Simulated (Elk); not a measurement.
# DyZn: Fourier components of the all-electron density

```xyz
2
Lattice="3.5450 0.0000 0.0000 0.0000 3.5450 0.0000 0.0000 0.0000 3.5450" Properties=species:S:1:pos:R:3 pbc="T T T"
Dy    0.0000    0.0000    0.0000
Zn    1.7725    1.7725    1.7725
```

Atoms are numbered in the order listed.

Structure from Materials Project entry mp-2303 (possibly hypothetical), not relaxed further.

Where the f shell is localised, expect the real compound to differ from this run without U.

Runs of this kind can end on a higher state of the open shell or of the magnetic order, so this needn't be the ground state of the method.

Spin–orbit coupling is left out, though it moves levels of the heavy atoms by tenths of an eV or more.

Method: DFT, PBE, all-electron APW+lo, Dirac cores, scalar-relativistic bands in Elk 11.2.3 with local patches.

Settings: a Γ-centred 9×9×9 k mesh, Fermi–Dirac smearing of 0.0272 eV, R·Kmax = 8 on the mean sphere radius, lmax = 10, spin-polarised from start moments Dy1 up, ending with a cell moment of 4.74 μB; no run of a second program bears this one out, and levels, gaps and moments can depend on Elk's basis and start.

|F| is in electrons for the cell listed above (2 atoms), for atoms at rest (no thermal factor, no anomalous dispersion); h k l refer to that cell's reciprocal vectors, one member of each set of equal d and |F|.

```csv
h k l,count,d (Å),sin θ/λ (1/Å),F modulus (e)
1 0 0,6,3.5450,0.141,32.39
1 -1 0,12,2.5067,0.199,78.88
1 1 1,8,2.0467,0.244,?
0 0 2,6,1.7725,0.282,?
1 2 0,24,1.5854,0.315,26.99
1 -2 1,24,1.4472,0.345,64.23
0 2 -2,12,1.2533,0.399,?
0 3 0,6,1.1817,0.423,24.08
1 -2 2,24,1.1817,0.423,24.13
3 1 0,24,1.1210,0.446,55.57
1 -3 1,24,1.0689,0.468,23.12
2 -2 -2,8,1.0234,0.489,52.46
3 -2 0,24,0.9832,0.509,22.29
3 -1 -2,48,0.9474,0.528,49.69
0 4 0,6,0.8863,0.564,47.31
2 -2 -3,24,0.8598,0.582,21.04
4 -1 0,24,0.8598,0.582,20.95
1 1 4,24,0.8356,0.598,45.25
3 0 3,12,0.8356,0.598,45.23
1 3 -3,24,0.8133,0.615,20.40
0 2 4,24,0.7927,0.631,43.41
1 4 -2,48,0.7736,0.646,19.84
3 2 3,24,0.7558,0.662,41.88
4 2 2,24,0.7236,0.691,40.36
3 0 4,24,0.7090,0.705,18.79
5 0 0,6,0.7090,0.705,18.82
1 3 4,48,0.6952,0.719,38.98
5 0 -1,24,0.6952,0.719,38.98
3 -3 3,8,0.6822,0.733,18.50
5 1 -1,24,0.6822,0.733,18.35
```

Fill in the row 0 2 -2.

|F| = 59.43 e.

Fill in the row 1 1 1.

|F| = 29.37 e.

Fill in the row 0 0 2.

|F| = 70.31 e.

What is F(000)?

The number of electrons in the cell, 96.

The Elk run behind this (2 atoms in its input) took 5.8 min on one thread (processor not recorded). Launch command: `OMP_NUM_THREADS=1 elk`.
